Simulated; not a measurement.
# Cr3As (I4/mmm): notebook

One crystal, Cr3As, is run at these levels: PBEsol; tasks: relaxation of cell and atoms.

All numbers are computed with an electronic-structure code; they aren't measurements. Logs are shortened: lines on timing, memory, paths and dates and some standing lists are left out, and cuts for length are marked.

### Step 1. Starting point

The structure is tetragonal, space group I4/mmm (No. 139). The conventional cell has a = 3.471 Å, b = 3.471 Å, c = 8.181 Å, α = 90.00°, β = 90.00°, γ = 90.00°. Around As (site symmetry 4/mmm) lie 12 Cr at 2.45 to 2.68 Å. Cr (site symmetry 4/mmm) has 4 As at 2.45 Å and 8 Cr at 2.68 Å as nearest neighbours. Cr (site symmetry -4m2) has 8 Cr at 2.45 to 2.68 Å and 4 As at 2.68 Å as nearest neighbours.

The cell comes from a database or a generator and needn't be the stable form of this composition.

### Step 2. Relaxation of cell and atoms, PBEsol, collinear spin, ferromagnetic start

input.yaml reads:

```yaml
crystal:
  lattice:
    - [-1.735721, 1.735721, 4.09065]
    - [1.735721, -1.735721, 4.09065]
    - [1.735721, 1.735721, -4.09065]
  atoms:
    - { symbol: As, position: [0.0, 0.0, 0.0] }
    - { symbol: Cr, position: [0.5, 0.5, 0.0], spin: 3.0 }
    - { symbol: Cr, position: [0.25, 0.75, 0.5], spin: 3.0 }
    - { symbol: Cr, position: [0.75, 0.25, 0.5], spin: 3.0 }
kpoints:
  mp_grid: { grid: [11, 11, 11] }
scf:
  occupations: { method: fermi_dirac, width: 0.05 }
hamiltonian:
  xc: pbesol
  pseudopotentials: { kind: all_electron, lapw: { basis_error: 0.002 } }
magnetization:
  spin_polarized: true
output:
  forces: true
  stress: true
relax:
  f_tol: 0.02
  max_steps: 60
  cell: {}
```

Potentials or basis: all-electron LAPW, scalar-relativistic.

Run with:

```console
> dft run input.yaml --threads 4 --pin off --max-ram 12288MiB --backend cpu --events-out ev --progress --plain --runs-dir out
```

What it wrote:

```text
Warning: RAYON_NUM_THREADS=4 ignored (pool sized by the plan → 4); use --threads N
The last accepted step is kept in <dir> (removed where the run ends without a failure and the disk answers)
LAPW: plane waves up to 8.963 Å⁻¹, error target 2.0e-3 eV per atom; small_component_spin mean_spin; Cr in spheres of 1.190 Å, 14 of its electrons in bands, Dirac shells []; As in spheres of 1.191 Å, 23 of its electrons in bands, Dirac shells [] (how accurate: hamiltonian.pseudopotentials.lapw.basis_error, Limitations)
Engine: dft, x86_64-unknown-linux-gnu
Pseudopotentials: kind: all_electron
Pseudopotential: As, LAPW, valence charge 23, lapw/all_electron/scalar/gaussian/As, Koelling and Harmon's equation, gaussian nucleus
Pseudopotential: Cr, LAPW, valence charge 14, lapw/all_electron/scalar/gaussian/Cr, Koelling and Harmon's equation, gaussian nucleus
Functional definition: PBEsol
  exchange = pbesol_x
  correlation = pbesol_c
Crystal: 4 atoms, lattice volume = 49.296 Å³
Basis set: ecut = 306.0585335319669 eV, 583 PW (Γ), FFT grids on a1+a3, a2+a3, a3, exchange–correlation at level 2
Bands: 45, of which v1, the nominal top of the filled ones, is band 33 counted from 1 (32 counted from 0)
Symmetry: 16 space group operations
Space group: I4/mmm (ITA 139), of the structure as read, at distance tolerance 3.7e-5 Å
Magnetic group: BNS 139.531 (UNI 1191), of the structure as read, at distance tolerance 3.7e-5 Å
k-points: 126 of 1331
Non-local potential: As, projectors of the file, none
Non-local potential: Cr, projectors of the file, none
Initial density: superposition of atomic densities (chi_scale 0.1, normalization cell, long waves kept (reshape's long-wave potential 0.00 eV rms))
Starting moments: Σ|m| = 9 μB on 3 of 4 sites
Initial wavefunctions: plane waves of lowest kinetic energy (no species holds an atomic orbital)
Functional: x = pbesol(κ = 0.804, μ = 0.12345679012345678), c = pbesol(β = 0.046)
iter 1 solved again at ethr=1.61e-3 eV; its pass at ethr=1.00e-1 eV (dr2=1.05e0 eV) is discarded
SCF iter   1: F=—  HF=-147178.008494 eV  |F-HF|=—  |Δ(HF+E_count)|=         —  Δρ=4.91e-2 (↑4.91e-2 ↓3.43e-2)  dr2=1.05e0  dr2_m=4.75e-1  M=6.250 μB ∫|m|=6.419 μB  β_m=0.30  ethr=1.61e-3  ⟨swp⟩=2.0  Hψ=71090  notcnv=0
Mixer restart at iter 1: flushing history
preconditioner: auto → Kerker (q_TF=auto, 2.857 Å⁻¹)  [metal: Δε(μ)=0.006 eV  Ē_g=8.002 eV  σ=0.050 eV  W_gap=0.03  n_scr=14 (ndim 8)  ℏωp=25.4 eV  f_vac=0.000  D(μ)=4.79/eV (n_scr^D=68)]
spin=Collinear: Kerker preconditioning applied to the charge; magnetization (m = ρ↑ − ρ↓) channel mixes plain (no charge-response kernel on spin).
SCF iter   2: F=—  HF=-147179.459189 eV  |F-HF|=—  |Δ(HF+E_count)|=    1.45e0  Δρ=3.36e-2 (↑3.36e-2 ↓2.70e-2)  dr2=4.13e-1  dr2_m=3.05e-1  M=5.930 μB ∫|m|=6.127 μB  β_m=0.46  ethr=1.61e-3  ⟨swp⟩=2.6  Hψ=34652  notcnv=0
SCF iter   3: F=—  HF=-147180.662207 eV  |F-HF|=—  |Δ(HF+E_count)|=    1.20e0  Δρ=2.64e-2 (↑2.64e-2 ↓1.98e-2)  dr2=1.62e-1  dr2_m=2.02e-1  M=4.933 μB ∫|m|=5.165 μB  β_m=0.25  ethr=6.36e-4  ⟨swp⟩=2.5  Hψ=34759  notcnv=0
SCF iter   4: F=—  HF=-147183.352858 eV  |F-HF|=—  |Δ(HF+E_count)|=         —  Δρ=6.34e-2 (↑6.34e-2 ↓6.01e-2)  dr2=4.13e-2  dr2_m=1.71e0  M=1.223 μB ∫|m|=1.386 μB  β_m=1.00  ethr=2.49e-4  ⟨swp⟩=2.9  Hψ=34762  notcnv=0
Mixer restart at iter 4: flushing history
SCF iter   5: F=—  HF=-147182.269435 eV  |F-HF|=—  |Δ(HF+E_count)|=    1.08e0  Δρ=7.39e-3 (↑7.39e-3 ↓5.23e-3)  dr2=3.09e-2  dr2_m=1.28e-2  M=0.943 μB ∫|m|=1.171 μB  β_m=0.73  ethr=7.69e-5  ⟨swp⟩=3.0  Hψ=36979  notcnv=0
SCF iter   6: F=—  HF=-147182.283346 eV  |F-HF|=—  |Δ(HF+E_count)|=         —  Δρ=8.44e-3 (↑8.44e-3 ↓2.24e-3)  dr2=5.60e-2  dr2_m=1.07e-2  M=0.951 μB ∫|m|=1.388 μB  β_m=0.73  ethr=4.75e-5  ⟨swp⟩=3.0  Hψ=35595  notcnv=0
the basis was enlarged: its passes take 1.1 MiB over the memory plan, 4 of 4 planned eigensolver slots
SCF iter   7: F=—  HF=-147182.273770 eV  |F-HF|=—  |Δ(HF+E_count)|=   9.58e-3  Δρ=4.17e-3 (↑4.17e-3 ↓3.58e-3)  dr2=3.32e-2  dr2_m=2.77e-3  M=0.840 μB ∫|m|=1.298 μB  β_m=0.68  ethr=4.75e-5  ⟨swp⟩=3.0  Hψ=34995  notcnv=0
SCF iter   8: F=—  HF=-147182.274845 eV  |F-HF|=—  |Δ(HF+E_count)|=   1.07e-3  Δρ=2.04e-3 (↑2.04e-3 ↓1.20e-3)  dr2=6.79e-3  dr2_m=1.35e-4  M=0.845 μB ∫|m|=1.413 μB  β_m=0.52  ethr=4.75e-5  ⟨swp⟩=2.1  Hψ=33021  notcnv=0
iter 9 solved again at ethr=5.03e-7 eV; its pass at ethr=1.04e-5 eV (dr2=3.27e-4 eV) is discarded
[... 68 lines left out ...]
SCF iter   2: F=—  HF=-147182.325016 eV  |F-HF|=—  |Δ(HF+E_count)|=   3.65e-7  Δρ=1.64e-5 (↑1.47e-5 ↓1.64e-5)  dr2=4.04e-7  dr2_m=2.15e-8  M=0.757 μB ∫|m|=1.194 μB  β_m=0.65  ethr=1.13e-9  ⟨swp⟩=2.0  Hψ=31375  notcnv=0
iter 3 solved again at ethr=2.35e-11 eV; its pass at ethr=6.22e-10 eV (dr2=1.53e-8 eV) is discarded
SCF iter   3: F=—  HF=-147182.325016 eV  |F-HF|=—  |Δ(HF+E_count)|=   9.11e-9  Δρ=3.44e-6 (↑2.46e-6 ↓3.44e-6)  dr2=1.52e-8  dr2_m=1.44e-9  M=0.757 μB ∫|m|=1.194 μB  β_m=0.64  ethr=2.35e-11  ⟨swp⟩=2.0  Hψ=53416  notcnv=0
SCF iter   4: F=—  HF=-147182.325016 eV  |F-HF|=—  |Δ(HF+E_count)|=   2.05e-8  Δρ=2.67e-6 (↑2.67e-6 ↓1.64e-6)  dr2=2.42e-9  dr2_m=1.63e-9  M=0.757 μB ∫|m|=1.194 μB  β_m=0.80  ethr=2.34e-11  ⟨swp⟩=2.8  Hψ=32127  notcnv=0
SCF iter   5: F=—  HF=-147182.325016 eV  |F-HF|=—  |Δ(HF+E_count)|=   6.98e-9  Δρ=9.63e-7 (↑9.63e-7 ↓3.53e-7)  dr2=1.26e-9  dr2_m=9.12e-11  M=0.757 μB ∫|m|=1.194 μB  β_m=0.90  ethr=4.98e-12 (applied; sched 3.72e-12)  ⟨swp⟩=3.0  Hψ=33163  notcnv=0
SCF iter   6: F=-147182.325016 eV  HF=-147182.325016 eV  |F-HF|=3.90e-9  |Δ(HF+E_count)|=  9.60e-10  Δρ=5.39e-7 (↑4.30e-7 ↓5.39e-7)  dr2=8.43e-10  dr2_m=2.32e-12  M=0.757 μB ∫|m|=1.194 μB  ethr=4.65e-12 (applied; sched 1.94e-12)  ⟨swp⟩=2.0  Hψ=31383  notcnv=0
the starting moments were not kept: 2 of 3 ended reversed and 1 kept their direction, counting a site from 0.1 of the cell's largest site moment. The largest reversed, site 3 (counted from 0, in the order of the report's site_moments_mub), started with +3.0 μB and closes at -9.1e-2 μB in its sphere. The net magnetisation is 7.5e-1 μB in size, at most 0.1 of the 9 μB that the starting moments add up to as vectors.
SCF 5 converged in 6 iterations: F = -147182.325016 eV  dr2 = 8.43e-10
relax step   5: F+E_penalty+E_count = -147182.32501604 eV  Δ(F+E_penalty+E_count) = -5.870e-6 eV  max|allowed force component| = 1.388e-17 eV/Å  Δτ_max = 0.0000 Å  P = +0.000 GPa  Ω = 47.255 Å³  (6 SCF iters, accepted)
iter 1 solved again at ethr=6.64e-12 eV; its pass at ethr=1.00e-1 eV (dr2=4.32e-9 eV) is discarded
SCF iter   1: F=—  HF=-147182.325019 eV  |F-HF|=—  |Δ(HF+E_count)|=         —  Δρ=2.50e-6 (↑2.50e-6 ↓2.28e-6)  dr2=1.30e-9  dr2_m=1.71e-11  M=0.757 μB ∫|m|=1.194 μB  β_m=0.65  ethr=6.92e-12 (applied; sched 6.64e-12)  ⟨swp⟩=5.1  Hψ=87031  notcnv=0  reapply=201
preconditioner: auto → Kerker (q_TF=auto, 2.141 Å⁻¹)  [metal: Δε(μ)=0.005 eV  Ē_g=7.569 eV  σ=0.050 eV  W_gap=0.03  n_scr=10 (ndim 8)  ℏωp=25.9 eV  f_vac=0.000  D(μ)=3.43/eV (n_scr^D=32)]
spin=Collinear: Kerker preconditioning applied to the charge; magnetization (m = ρ↑ − ρ↓) channel mixes plain (no charge-response kernel on spin).
SCF iter   2: F=—  HF=-147182.325019 eV  |F-HF|=—  |Δ(HF+E_count)|=   3.85e-8  Δρ=9.95e-7 (↑9.95e-7 ↓8.90e-7)  dr2=3.81e-10  dr2_m=4.83e-12  M=0.757 μB ∫|m|=1.194 μB  β_m=0.54  ethr=4.61e-12 (applied; sched 2.00e-12)  ⟨swp⟩=2.0  Hψ=31371  notcnv=0
SCF iter   3: F=-147182.325019 eV  HF=-147182.325019 eV  |F-HF|=4.80e-9  |Δ(HF+E_count)|=  3.49e-10  Δρ=5.08e-7 (↑5.08e-7 ↓4.63e-7)  dr2=1.59e-10  dr2_m=8.61e-13  M=0.757 μB ∫|m|=1.194 μB  ethr=4.61e-12 (applied; sched 1.00e-12)  ⟨swp⟩=2.0  Hψ=31370  notcnv=0
the starting moments were not kept: 2 of 3 ended reversed and 1 kept their direction, counting a site from 0.1 of the cell's largest site moment. The largest reversed, site 3 (counted from 0, in the order of the report's site_moments_mub), started with +3.0 μB and closes at -9.1e-2 μB in its sphere. The net magnetisation is 7.5e-1 μB in size, at most 0.1 of the 9 μB that the starting moments add up to as vectors.
SCF 6 converged in 3 iterations: F = -147182.325019 eV  dr2 = 1.59e-10
relax step   6: F+E_penalty+E_count = -147182.32501861 eV  Δ(F+E_penalty+E_count) = -2.571e-6 eV  max|allowed force component| = 1.388e-17 eV/Å  Δτ_max = 0.0000 Å  P = +0.000 GPa  Ω = 47.255 Å³  stress off target by 1.22e-3 GPa  SCF on the basis re-selected at this cell (its energy is not comparable with the rows above)  (3 SCF iters)
basis re-selected at this cell: Δ(F+E_penalty+E_count) = -2.571e-6 eV, ΔP = -0.000 GPa vs the last step (what re-selecting the basis moved, after the strain that the cell walked since its last selection, with what the two solves' SCF thresholds leave and, on support functions, any second-order correction that the steps lacked; it is no measure of the basis error at this ecutwfc). This SCF's stress stands 1.22e-3 GPa from its target on what of the cell is left free (relax.cell.stress_tol is 5.00e-2 GPa) and its largest allowed force component is 1.39e-17 eV/Å (relax.f_tol is 2.00e-2 eV/Å): within both
SCF converged after 3 iterations
Magnetization: 0.7573 μB (32.8787 up, 32.1213 down)
Absolute magnetization: 1.1944 μB (∫|ρ↑−ρ↓|)
Spin contamination: 0.1229 ħ² per cell (⟨S²⟩ above its minimum at these occupations)
Per-site moments (μB) at R_I (Å): [(-0.009287866744607243, 1.1739980762703957), (0.9043478644592078, 1.1737123504951563), (-0.09127049299990375, 1.1737123504951563), (-0.09127049299990375, 1.1737123504951563)]
Free energy (F): -147182.325019 eV
Harris-Foulkes:  -147182.325019 eV  (|F-HF|=4.80e-9)
Internal energy: -147182.295990 eV  (E = F + TS)
E sigma→0 (E₀):  -147182.310504 eV
Entropy (-TS):   -0.029029 eV (-7.257 meV/atom)
Fermi energy:    20.571778 eV
--- Per-component energies (eV) ---
  E_band       = -1456.091204
  E_kinetic    = 149534.469937
  E_xc         = -6140.665556
  E_electrostatic = -290576.100371  (all electrons and nuclei)
  E_smearing   = -0.029029  (= −TS)
  E_closure    = 0.000000  (closes the sum)
  E_atoms      = -147146.695340  (free atoms, spherical and without spin; not in F)
  Σ components = -147182.325019   (vs F -147182.325019, Δ=0.00e0)
  Basis errors (estimates in eV, not in F): energy 5.9e-4 per atom: plane waves 5.1e-4 (2.8e-4 summed), levels above the bands 5.2e-75, relativity 2.7e-8, radial functions 8.4e-5, core shells 4.5e-7; eigenvalues (radial functions only) 1.2e-6; not estimated: angular momenta, meshes, grids; target (lapw.basis_error) 2.0e-3; muffin-tin radii Cr 1.174 Å, As 1.174 Å
--- Forces (eV/Å), atoms counted from 1 ---
  atom   1  As     0.00000000     0.00000000    -0.00000000
  atom   2  Cr    -0.00000000     0.00000000     0.00000000
  atom   3  Cr     0.00000000     0.00000000     0.00000000
  atom   4  Cr    -0.00000000    -0.00000000    -0.00000000
  max |Σ_I F_I| component: 3.47e-18 eV/Å
--- Stress (GPa, compression-positive) ---
        0.000620       0.000000       0.000000
        0.000000       0.000620       0.000000
        0.000000       0.000000      -0.001219
  P = ⅓ Tr σ = 0.0000 GPa (0.000 kbar)
--- Relaxed structure (5 steps of the walk, 5 accepted, 1 SCFs on fresh bases) ---
  F+E_penalty+E_count = -147182.32501861 eV   max|allowed force component| = 1.388e-17 eV/Å   (the final SCF, on the basis selected at the relaxed cell)
  cell:  # Å, volume = 47.2548 Å³
    - [-1.7165341158520544, 1.7165341158520544, 4.009414301755498]
    - [1.7165341158520544, -1.7165341158520544, 4.009414301755498]
    - [1.7165341158520544, 1.7165341158520544, -4.009414301755498]
  atoms:
    - { symbol: As, position: [-4.752824571297764e-35, -1.348376299446654e-34, -8.820333697126135e-35] }
    - { symbol: Cr, position: [0.5000000000000001, 0.5000000000000001, -8.653632515577833e-35] }
    - { symbol: Cr, position: [0.25, 0.7500000000000002, 0.5000000000000001] }
    - { symbol: Cr, position: [0.7500000000000002, 0.25, 0.5000000000000001] }
```

Run time: 7.3 min. Hardware: 4 threads of Intel Xeon at 2.50GHz (Skylake/Cascade Lake), shared host; peak memory 1.4 GiB.

Results:

```yaml
Free_energy: -147182.3250 eV
Relaxed_volume: 11.81 Å³/atom
Relaxed_cell: a = 4.687 Å, b = 4.687 Å, c = 4.687 Å, α = 137.03°, β = 137.03°, γ = 62.39°
Space_group_after_relaxing_to_0.05_Å: I4/mmm (No. 139)
Energy_gained_by_relaxing: 14.5 meV/atom
Ionic_steps: 6
Pressure_after_relaxing: 0.0 GPa
Net_moment: 0.76 μB per cell
Absolute_moment: 1.19 μB per cell
Site_moments: As -0.01; Cr +0.90, -0.09 μB
```

The path:
| step | energy change (eV) | largest force (eV/Å) | volume (Å³) |
| --- | --- | --- | --- |
| 1 | 0.0000 | 0.0000 | 49.30 |
| 2 | -0.0575 | 0.0000 | 47.43 |
| 3 | -0.0580 | 0.0000 | 47.24 |
| 4 | -0.0580 | 0.0000 | 47.25 |
| 5 | -0.0580 | 0.0000 | 47.25 |
| 6 | -0.0580 | 0.0000 | 47.25 |

Final structure:
```
As Cr
1.0
    -1.71653    1.71653    4.00941
     1.71653   -1.71653    4.00941
     1.71653    1.71653   -4.00941
As Cr
1 3
Direct
  0.00000 0.00000 0.00000
  0.50000 0.50000 0.00000
  0.25000 0.75000 0.50000
  0.75000 0.25000 0.50000
```

Caveat: the starting moments weren't kept.

### Step 3. Relaxation of cell and atoms, PBEsol, collinear spin, ferromagnetic start, target pressure 5 GPa, at which the enthalpy is minimised

input.yaml: that of step 2 with these lines changed.

```diff
@@ -25,2 +25,2 @@
   max_steps: 60
-  cell: {}
+  cell: { p_target: 5 }
```

Potentials or basis: all-electron LAPW, scalar-relativistic.

Run with:

```console
> dft run input.yaml --threads 4 --pin off --max-ram 12288MiB --backend cpu --events-out ev --progress --plain --runs-dir out
```

What it wrote:

```text
Warning: RAYON_NUM_THREADS=4 ignored (pool sized by the plan → 4); use --threads N
[... 1 set-up line as earlier in the session ...]
LAPW: plane waves up to 8.963 Å⁻¹, error target 2.0e-3 eV per atom; small_component_spin mean_spin; Cr in spheres of 1.190 Å, 14 of its electrons in bands, Dirac shells []; As in spheres of 1.191 Å, 23 of its electrons in bands, Dirac shells [] (how accurate: hamiltonian.pseudopotentials.lapw.basis_error, Limitations)
[... 7 set-up lines as earlier in the session ...]
Crystal: 4 atoms, lattice volume = 49.296 Å³
Basis set: ecut = 306.0585335319669 eV, 583 PW (Γ), FFT grids on a1+a3, a2+a3, a3, exchange–correlation at level 2
Bands: 45, of which v1, the nominal top of the filled ones, is band 33 counted from 1 (32 counted from 0)
[... 2 set-up lines as earlier in the session ...]
Magnetic group: BNS 139.531 (UNI 1191), of the structure as read, at distance tolerance 3.7e-5 Å
k-points: 126 of 1331
[... 3 set-up lines as earlier in the session ...]
Starting moments: Σ|m| = 9 μB on 3 of 4 sites
[... 2 set-up lines as earlier in the session ...]
iter 1 solved again at ethr=1.61e-3 eV; its pass at ethr=1.00e-1 eV (dr2=1.05e0 eV) is discarded
SCF iter   1: F=—  HF=-147178.008494 eV  |F-HF|=—  |Δ(HF+E_count)|=         —  Δρ=4.91e-2 (↑4.91e-2 ↓3.43e-2)  dr2=1.05e0  dr2_m=4.75e-1  M=6.250 μB ∫|m|=6.419 μB  β_m=0.30  ethr=1.61e-3  ⟨swp⟩=2.0  Hψ=71090  notcnv=0
[... 102 lines left out ...]
Entropy (-TS):   -0.028926 eV (-7.232 meV/atom)
Fermi energy:    21.067702 eV
--- Per-component energies (eV) ---
  E_band       = -1425.655615
  E_kinetic    = 149538.703890
  E_xc         = -6141.806436
  E_electrostatic = -290579.178651  (all electrons and nuclei)
  E_smearing   = -0.028926  (= −TS)
  E_closure    = 0.000000  (closes the sum)
  E_atoms      = -147146.695340  (free atoms, spherical and without spin; not in F)
  Σ components = -147182.310123   (vs F -147182.310123, Δ=0.00e0)
  Basis errors (estimates in eV, not in F): energy 6.0e-4 per atom: plane waves 5.2e-4 (2.9e-4 summed), levels above the bands 3.4e-76, relativity 2.6e-8, radial functions 8.2e-5, core shells 5.5e-7; eigenvalues (radial functions only) 1.2e-6; not estimated: angular momenta, meshes, grids; target (lapw.basis_error) 2.0e-3; muffin-tin radii Cr 1.166 Å, As 1.166 Å
--- Forces (eV/Å), atoms counted from 1 ---
  atom   1  As    -0.00000000     0.00000000    -0.00000000
  atom   2  Cr    -0.00000000     0.00000000    -0.00000000
  atom   3  Cr     0.00000000     0.00000000     0.00000000
  atom   4  Cr     0.00000000     0.00000000     0.00000000
  max |Σ_I F_I| component: 3.47e-18 eV/Å
--- Stress (GPa, compression-positive) ---
        5.001003       0.000000      -0.000000
        0.000000       5.001003      -0.000000
       -0.000000      -0.000000       4.999262
  P = ⅓ Tr σ = 5.0004 GPa (50.004 kbar)
--- Relaxed structure (5 steps of the walk, 5 accepted, 1 SCFs on fresh bases) ---
  F+E_penalty+E_count = -147182.31012268 eV   max|allowed force component| = 8.674e-19 eV/Å   (the final SCF, on the basis selected at the relaxed cell)
  cell:  # Å, volume = 46.2809 Å³
    - [-1.706278665179424, 1.706278665179424, 3.974131429284829]
    - [1.706278665179424, -1.706278665179424, 3.974131429284829]
    - [1.706278665179424, 1.706278665179424, -3.974131429284829]
  atoms:
    - { symbol: As, position: [-1.416772396608809e-34, -3.021586873374391e-34, -1.6134831093917505e-34] }
    - { symbol: Cr, position: [0.5, 0.5, -1.5696769163504228e-34] }
    - { symbol: Cr, position: [0.24999999999999997, 0.75, 0.49999999999999994] }
    - { symbol: Cr, position: [0.75, 0.24999999999999997, 0.49999999999999994] }
```

Run time: 7.1 min. Hardware: 4 threads of Intel Xeon at 2.50GHz (Skylake/Cascade Lake), shared host; peak memory 1.5 GiB.

What came out:

```
Free energy                                            : -147182.3101 eV
Relaxed volume                                         : 11.57 Å³/atom
Relaxed cell                                           : a = 4.649 Å, b = 4.649 Å, c = 4.649 Å, α = 136.94°, β = 136.94°, γ = 62.53°
Space group after relaxing (to 0.05 Å)                 : I4/mmm (No. 139)
Energy change on relaxing (the enthalpy is what falls) : -10.8 meV/atom
Ionic steps                                            : 6
Pressure after relaxing                                : 5.0 GPa
Net moment                                             : 0.72 μB per cell
Absolute moment                                        : 1.07 μB per cell
Site moments                                           : As -0.01; Cr +0.82, -0.07 μB
```

The path:
```csv
step,energy change (eV),largest force (eV/Å),volume (Å³)
1,0.0000,0.0000,49.30
2,-0.0461,0.0000,46.39
3,-0.0428,0.0000,46.27
4,-0.0428,0.0000,46.27
5,-0.0431,0.0000,46.28
6,-0.0431,0.0000,46.28
```

Final structure:
```
CELL_PARAMETERS angstrom
-1.70628 1.70628 3.97413
1.70628 -1.70628 3.97413
1.70628 1.70628 -3.97413
ATOMIC_POSITIONS crystal
As 0.00000 0.00000 0.00000
Cr 0.50000 0.50000 0.00000
Cr 0.25000 0.75000 0.50000
Cr 0.75000 0.25000 0.50000
```

Caveat: the starting moments weren't kept.
